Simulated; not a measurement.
# TaC: response to a displaced atom

Aim: deform TaC (atom 1 (Ta) moved by (0.057, 0.057, 0.000) Å) and compute stress, forces and field gradients with LAPW, PAW and all-electron datasets made for the crystal.

Computed with an electronic-structure code (DFT PBE, scalar-relativistic, unless a step's input says otherwise).

### Step 1. The system as given

Symmetry: Fm-3m, No. 225, cubic system. Conventional cell: a = 4.454 Å, b = 4.454 Å, c = 4.454 Å, α = 90.00°, β = 90.00°, γ = 90.00°. Ta (site symmetry m-3m) is surrounded by 6 C at 2.23 Å. Around C (site symmetry m-3m) lie 6 Ta at 2.23 Å.

As a file:

```xyz
2
Lattice="0.0000 2.2270 2.2270 2.2270 0.0000 2.2270 2.2270 2.2270 0.0000" Properties=species:S:1:pos:R:3 pbc="T T T"
Ta    0.0000    0.0000    0.0000
C     2.2270    2.2270    2.2270
```

Atoms are numbered in the order of the input: Ta1, C2.

### Step 2. After the deformation

Space group Fm-3m before, Imm2 after.

### Step 3. LAPW, all electrons

input.yaml

```yaml
crystal:
  lattice:
    - [0.0, 2.227, 2.227]
    - [2.227, 0.0, 2.227]
    - [2.227, 2.227, 0.0]
  atoms:
    - { symbol: Ta, position: [0.0, 0.0, 0.0254014369] }
    - { symbol: C, position: [0.5, 0.5, 0.5] }
kpoints:
  mp_grid: { grid: [16, 16, 16] }
scf:
  occupations: { method: fermi_dirac, width: 0.05 }
hamiltonian:
  xc: pbe
  pseudopotentials: { kind: all_electron, lapw: { basis_error: 0.001 } }
output:
  forces: true
  stress: true
  eigenvalues: true
```

The program printed, cut to the lines that bear on the results:

```text
LAPW: plane waves up to 9.555 Å⁻¹, error target 1.0e-3 eV per atom; small_component_spin mean_spin; C in spheres of 0.887 Å, 6 of its electrons in bands, Dirac shells []; Ta in spheres of 1.284 Å, 43 of its electrons in bands, Dirac shells []
[...]
Pseudopotentials: kind: all_electron
Pseudopotential: Ta, LAPW, valence charge 43, Koelling and Harmon's equation, gaussian nucleus
Pseudopotential: C, LAPW, valence charge 6, Koelling and Harmon's equation, gaussian nucleus
Functional definition: PBE
[...]
Crystal: 2 atoms, lattice volume = 22.090 Å³
Basis set: ecut = 347.8470468690366 eV, 331 PW (Γ), exchange–correlation at level 2
Bands: 30, of which v1, the nominal top of the filled ones, is band 25 counted from 1 (24 counted from 0)
Symmetry: 4 space group operations
Space group: Imm2 (ITA 44), of the structure as read, at distance tolerance 2.8e-5 Å
k-points: 621 of 4096 (time reversal used)
[...]
SCF iter   1: F=—  HF=-425609.182416 eV  |F-HF|=—  |Δ(HF+E_count)|=         —  Δρ=1.42e-1  dr2=5.83e0  ethr=1.19e-2  ⟨swp⟩=2.0  Hψ=114755  notcnv=0
[...]
the basis was enlarged: its passes take 248.0 KiB over the memory plan, 1 of 1 planned eigensolver slots
[...]
SCF iter  10: F=-425607.115957 eV  HF=-425607.115957 eV  |F-HF|=2.85e-9  |Δ(HF+E_count)|=   4.66e-8  Δρ=1.02e-5  dr2=1.57e-8  ethr=6.45e-10  ⟨swp⟩=3.0  Hψ=55640  notcnv=0
[...]
SCF converged after 10 iterations
Free energy (F): -425607.115957 eV
[...]
E sigma→0 (E₀):  -425607.114318 eV
Entropy (-TS):   -0.003279 eV (-1.640 meV/atom)
Fermi energy:    25.119322 eV
[...]
--- Forces (eV/Å), atoms counted from 1 ---
  atom   1  Ta    -0.71673879    -0.71673879     0.00000000
  atom   2  C      0.71673352     0.71673352     0.00000000
[...]
--- Stress (GPa, compression-positive) ---
        6.276897      -0.126951      -0.000000
       -0.126951       6.276897       0.000000
       -0.000000       0.000000       4.583898
  P = ⅓ Tr σ = 5.7126 GPa (57.126 kbar)
--- Band table (eV; the first three rows and the last of 621) ---
[...]
```

It took 3.9 min on 1 thread, shared host.

Read from it: pressure 5.71 GPa; no gap; largest force 1.014 eV/Å.

### Step 4. PAW with frozen cores

Changes to input.yaml since step 3:

```diff
@@ -14,3 +14,3 @@
   xc: pbe
-  pseudopotentials: { kind: all_electron, lapw: { basis_error: 0.001 } }
+  pseudopotentials: { kind: paw }
 output:
@@ -19 +19,2 @@
   eigenvalues: true
+  efg: { contact_densities: true }
```

The program printed, cut to the lines that bear on the results:

```text
Ta: output.efg is read without spin–orbit coupling, which moves field gradients at and beside such atoms by some per cent and up to a factor of two; PAW files take it under magnetization.noncollinear and magnetization.spin_orbit
[...]
Pseudopotentials: kind: paw
Pseudopotential: Ta, paw, valence charge 13, recommended cutoff 420 eV (normal)
Pseudopotential: C, paw, valence charge 4, recommended cutoff 420 eV (normal)
Functional definition: PBE
[...]
Crystal: 2 atoms, lattice volume = 22.090 Å³
Basis set: ecut = 420 eV, 411 PW (Γ), exchange–correlation on 48×48×48 points (8 copies of the dense FFT grid, shifted against one another)
Bands: 13, of which v1, the nominal top of the filled ones, is band 9 counted from 1 (8 counted from 0)
Symmetry: 4 space group operations
Space group: Imm2 (ITA 44), of the structure as read, at distance tolerance 2.8e-5 Å
[...]
--- Forces (eV/Å), atoms counted from 1 ---
  atom   1  Ta    -0.72145608    -0.72145608     0.00000000
  atom   2  C      0.72143989     0.72143989     0.00000000
[...]
--- Stress (GPa, compression-positive) ---
        6.358421      -0.130074      -0.000000
       -0.130074       6.358421       0.000000
        0.000000       0.000000       4.650429
  P = ⅓ Tr σ = 5.7891 GPa (57.891 kbar)
--- PAW observables at the nuclei: V_zz in 10²¹ V/m², potentials from the cell's mean, atoms counted from 1 ---
  atom   1  Ta V_zz =    -0.633965   η = 0.3096   by run symmetry: allowed
            electrostatic potential = -14500.446269 V   contact ρ = 8154447.273075 e/Å³
  atom   2  C  V_zz =    -0.061714   η = 0.0158   by run symmetry: allowed
            electrostatic potential = -430.894719 V   contact ρ = 868.468458 e/Å³
--- Band table (eV; the first three rows and the last of 621) ---
  k-point 0: bands = ["-48.6972", "-14.9732", "-14.9708", "-14.9674", "5.2381", "18.4166", "18.4360", "18.7086", "19.2353", "19.7332", "19.8497", "20.8618", "21.0523"]
[...]
```

Run time: 16 s. Hardware: 1 thread, shared host.

Read from it: pressure 5.79 GPa; no gap; largest force 1.020 eV/Å; Vzz Ta1 -0.63 (η = 0.31), C2 -0.06 (η = 0.02) (10²¹ V/m²).

### Step 5. All-electron PAW on datasets made for the crystal

Changes to input.yaml since step 4:

```diff
@@ -14,3 +14,3 @@
   xc: pbe
-  pseudopotentials: { kind: paw }
+  pseudopotentials: { kind: all_electron, datasets: crystal }
 output:
```

The program printed, cut to the lines that bear on the results:

```text
[...]
band count auto-derived: 22 (N_el = 31.0; filled up to band 16; 20 by the electrons, moments and atoms)
Ta: output.efg is read without spin–orbit coupling, which moves field gradients at and beside such atoms by some per cent and up to a factor of two; PAW files take it under magnetization.noncollinear and magnetization.spin_orbit
[...]
Pseudopotentials: kind: all_electron
Pseudopotential: Ta, paw, valence charge 27, recommended cutoff 480 eV (normal), Koelling and Harmon's equation, gaussian nucleus
Pseudopotential: C, paw, valence charge 4, recommended cutoff 480 eV (normal), Koelling and Harmon's equation, gaussian nucleus
Functional definition: PBE
[...]
Crystal: 2 atoms, lattice volume = 22.090 Å³
Basis set: ecut = 480 eV, 531 PW (Γ), exchange–correlation on 48×48×48 points (8 copies of the dense FFT grid, shifted against one another)
[...]
  atom   1  Ta    -0.71686091    -0.71686091     0.00000000
  atom   2  C      0.71668175     0.71668175     0.00000000
[...]
--- Stress (GPa, compression-positive) ---
        6.274550      -0.126917      -0.000000
       -0.126917       6.274550       0.000000
        0.000000       0.000000       4.581882
  P = ⅓ Tr σ = 5.7103 GPa (57.103 kbar)
--- PAW observables at the nuclei: V_zz in 10²¹ V/m², potentials from the cell's mean, atoms counted from 1 ---
  atom   1  Ta V_zz =    -0.593097   η = 0.3459   by run symmetry: allowed
            electrostatic potential = -14500.269706 V   contact ρ = 8150586.941270 e/Å³
  atom   2  C  V_zz =    -0.064966   η = 0.0417   by run symmetry: allowed
            electrostatic potential = -430.902932 V   contact ρ = 868.617678 e/Å³
--- Band table (eV; the first three rows and the last of 621) ---
  k-point 0: bands = ["-43.5980", "-9.8736", "-9.8714", "-9.8680", "4.6168", "4.6189", "4.6191", "4.6199", "4.6652", "4.6665", "4.6669", "10.3488", "23.5295", "23.5487", "23.8192", "24.3514", "24.8472", "24.9643", "25.9696", "26.1603"]
[...]
```

Run time: 2.8 min. Hardware: 1 thread, shared host.

In short: pressure 5.71 GPa; no gap; largest force 1.014 eV/Å; Vzz Ta1 -0.59 (η = 0.35), C2 -0.06 (η = 0.04) (10²¹ V/m²).

### Step 6. Side by side

Stress (GPa, compression positive):

| method | xx | yy | zz | yz | xz | xy |
| --- | --- | --- | --- | --- | --- | --- |
| LAPW | 6.28 | 6.28 | 4.58 | 0.00 | 0.00 | -0.13 |
| PAW | 6.36 | 6.36 | 4.65 | 0.00 | 0.00 | -0.13 |
| crystal datasets | 6.27 | 6.27 | 4.58 | 0.00 | 0.00 | -0.13 |

Forces (eV/Å):

| atom | LAPW x | LAPW y | LAPW z | PAW x | PAW y | PAW z | crystal datasets x | crystal datasets y | crystal datasets z |
| --- | --- | --- | --- | --- | --- | --- | --- | --- | --- |
| Ta1 | -0.717 | -0.717 | 0.000 | -0.721 | -0.721 | 0.000 | -0.717 | -0.717 | 0.000 |
| C2 | 0.717 | 0.717 | 0.000 | 0.721 | 0.721 | 0.000 | 0.717 | 0.717 | 0.000 |

```
          method  pressure (GPa)  largest force (eV/Å)  Vzz Ta1 (10²¹ V/m²)  Vzz C2 (10²¹ V/m²)  SCF cycles, all passes     time
            LAPW            5.71                 1.014                    –                   –                      10  3.9 min
             PAW            5.79                 1.020                -0.63               -0.06                       6     16 s
crystal datasets            5.71                 1.014                -0.59               -0.06                      10  2.8 min
```

### Step 7. What came out

| quantity | value |
| --- | --- |
| pressure | LAPW 5.71, PAW 5.79, crystal datasets 5.71 GPa |
| largest shear or deviatoric stress (LAPW) | 1.13 GPa |
| force on Ta1 along the move | -1.014 eV/Å |

**Reading.** The force on Ta1 points against the move, a stiffness of 12.67 eV/Å² with all periodic images moving together. No run of the undeformed cell stands beside it, so the pressure holds what the given cell had before the change. PAW: stress within 0.08 GPa of LAPW, forces within 5 meV/Å. Crystal datasets: stress within 0.01 GPa of LAPW, forces within 1 meV/Å. Spin-orbit coupling is left out, though the cell holds Ta; in elements this heavy it can shift bands and gaps by tenths of an eV.
